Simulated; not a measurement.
A run of the program:

input

```
crystal:
  lattice:
    - [3.8004703723, 0.0, 0.0]
    - [-1.9002351861, 3.2913038887, 0.0]
    - [0.0, 0.0, 7.0790864]
  atoms:
    - { symbol: Te, position: [0.6666666667, 0.3333333333, 0.2265916] }
    - { symbol: Te, position: [0.3333333333, 0.6666666667, 0.7734084] }
    - { symbol: Si, position: [0.0, 0.0, 0.0] }
hamiltonian:
  xc: { exchange: pbe, correlation: pbe, exx: { coeff: 0.25, omega: 0.3 } }
  pseudopotentials: { kind: paw }
kpoints:
  mp_grid: { grid: [4, 4, 2] }
  band_path:
    path:
      - [[0.0, 0.0, 0.0], [0.5, 0.0, 0.0], [0.3333333333, 0.3333333333, 0.0], [0.0, 0.0, 0.0], [0.0, 0.0, 0.5], [0.5, 0.0, 0.5], [0.3333333333, 0.3333333333, 0.5], [0.0, 0.0, 0.5]]
      - [[0.5, 0.0, 0.5], [0.5, 0.0, 0.0]]
      - [[0.3333333333, 0.3333333333, 0.0], [0.3333333333, 0.3333333333, 0.5]]
    npoints: 4
scf:
  occupations: { method: fermi_dirac, width: 0.05 }
  n_extra_bands: 7
output:
  forces: true
  stress: true
  eigenvalues: true
  fatbands: false
```

Hardware: 1 × NVIDIA H100 80GB HBM3 with 2 threads of AMD EPYC 7R13 Processor (Zen 3), on a shared host.

Task: Estimate the wall time of this run.

Result: Run time: 23 s on 1 × NVIDIA H100 80GB HBM3 with 2 threads of AMD EPYC 7R13 Processor (Zen 3) (shared host), peak memory 1.6 GiB. Counts: scf iterations 23, plane waves 1739, k points 8, bands 25.
